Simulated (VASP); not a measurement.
The system is BPO4.

```
P O B
1.0
    -2.16600    2.16600    3.32000
     2.16600   -2.16600    3.32000
     2.16600    2.16600   -3.32000
P O B
1 4 1
Cartesian
  0.0000 0.0000 0.0000
  3.2057 0.5978 -0.8698
  1.5682 1.0397 4.1898
  -1.0397 1.5682 2.4502
  0.5978 1.1263 0.8698
  0.0000 2.1660 1.6600
```

```yaml
Program: VASP 6.6.1
Task: relaxation of cell and atoms
Functional: PBE
Potentials_or_basis: VASP PAW PBE potentials, release 64 (P, O, B)
Cutoff: 580 eV
k_mesh: 9 × 9 × 9
Occupations: fermi-dirac, width 0.05 eV
Spin: no spin polarisation
```

At the start: pressure 7.5 GPa; volume 10.38 Å³/atom.

Q: Where does the relaxation end?

A: Over 24 steps the energy falls by 20.8 meV/atom and the volume is 10.99 Å³/atom (+5.9 %); space group I-4 (No. 82, to 0.05 Å).

The path:
```
step  energy change (eV)  largest force (eV/Å)  pressure (GPa)  volume (Å³)
   1              0.0000                1.4294            7.46        62.30
   2              0.1573                2.4915           -4.19        66.77
   3             -0.1067                0.3422            2.05        63.93
   4             -0.1068                0.3191            2.17        63.90
   5             -0.1025                0.5123           -2.97        65.33
   6             -0.1139                0.1825           -0.22        64.52
   7             -0.1180                0.1181            0.01        64.64
   8             -0.1204                0.0722            0.24        64.80
   9             -0.1204                0.0754            0.29        64.83
  10             -0.1216                0.0877            0.16        65.05
  11             -0.1220                0.1431            0.10        65.21
  12             -0.1225                0.1188            0.05        65.29
  13             -0.1237                0.0555           -0.19        65.54
  14             -0.1240                0.1367           -0.64        66.02
  15             -0.1242                0.0824           -0.50        65.84
  16             -0.1248                0.0489           -0.24        65.91
  17             -0.1249                0.0333           -0.07        65.97
  18             -0.1249                0.0311           -0.02        65.98
  19             -0.1249                0.0308            0.01        65.99
  20             -0.1249                0.0303            0.00        65.98
  21             -0.1250                0.0145            0.00        65.98
  22             -0.1250                0.0259            0.00        65.97
  23             -0.1250                0.0167           -0.02        65.97
  24             -0.1251                0.0089           -0.08        65.96
```

Final structure:
```
CELL_PARAMETERS angstrom
-2.21621 2.21621 3.35749
2.21621 -2.21621 3.35749
2.21621 2.21621 -3.35749
ATOMIC_POSITIONS crystal
P 0.00000 0.00000 0.00000
O 0.00504 0.61462 0.87331
O 0.86827 0.99496 0.60958
O 0.74131 0.13173 0.12669
O 0.38538 0.25869 0.39042
B 0.75000 0.25000 0.50000
```

The PBE cell relaxation behind this (6 atoms in its input) needed 20 min of wall time on one MPI rank of AMD EPYC 9R14 (Zen 4). Launch command: `mpirun -np 1 vasp_std > vasp.out`. The host was shared with other jobs.
